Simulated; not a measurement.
CaFe2As2:

```xyz
5
Lattice="0.0000 2.7476 5.9012 2.7440 0.0000 5.9012 2.7440 2.7476 0.0000" Properties=species:S:1:pos:R:3 pbc="T T T"
As    2.7440    2.7476    1.4607
As    2.7440    2.7476   10.3417
Fe    4.1160    4.1214    8.8518
Fe    1.3720    1.3738    2.9506
Ca    2.7440    2.7476    5.9012
```

The cell is a database's computed one.

Base run:

```yaml
Program: an electronic-structure code
Functional: PBEsol
Potentials_or_basis: built-in PAW
Cutoff: "420 eV (not typed: the program's choice for these potentials)"
k_mesh: 6 × 6 × 6
Occupations: fermi-dirac, width 0.05 eV
Spin: collinear spin, ferromagnetic start
Starting_moments: "[0.0, 0.0, 3.75, 3.75, 0.0] μB"
Fixed_moment: 7.5 μB
```

Its results: pressure 1.6 GPa; site moments As +0.19; Fe +3.07; Ca +0.14 μB; largest force 0.327 eV/Å.

**Question.** The run is repeated on the same cell with these changes: fixed moment from 7.5 μB to 9 μB; moments at the start from [0.0, 0.0, 3.75, 3.75, 0.0] to [0.0, 0.0, 4.5, 4.5, 0.0]. What comes out?

**Answer.** Pressure 7.1 GPa; site moments As +0.31; Fe +3.33; Ca +0.31 μB; largest force 0.428 eV/Å.

Caveats: the total moment is fixed, so each spin has its own Fermi level; only a ferromagnetic start was run, and an antiferromagnetic order may lie lower in energy; the PAW data sets come from PBE, with cores solved anew for the run's functional, which leaves a small shift of forces and pressure; the thresholds are loose for stress.

Timing: of two timed runs behind this (PBEsol single point; inputs of 5 atoms), the shorter needed 14 s of wall time and the longer 15 s, on 2 threads of Intel Xeon Platinum 8375C (Ice Lake). Launch command: `dft run input.yaml --threads 2 --pin off --max-ram 5632MiB --backend cpu --events-out ev --progress --plain --runs-dir out`. The hosts were shared, so the times are rough. The program was a development build.
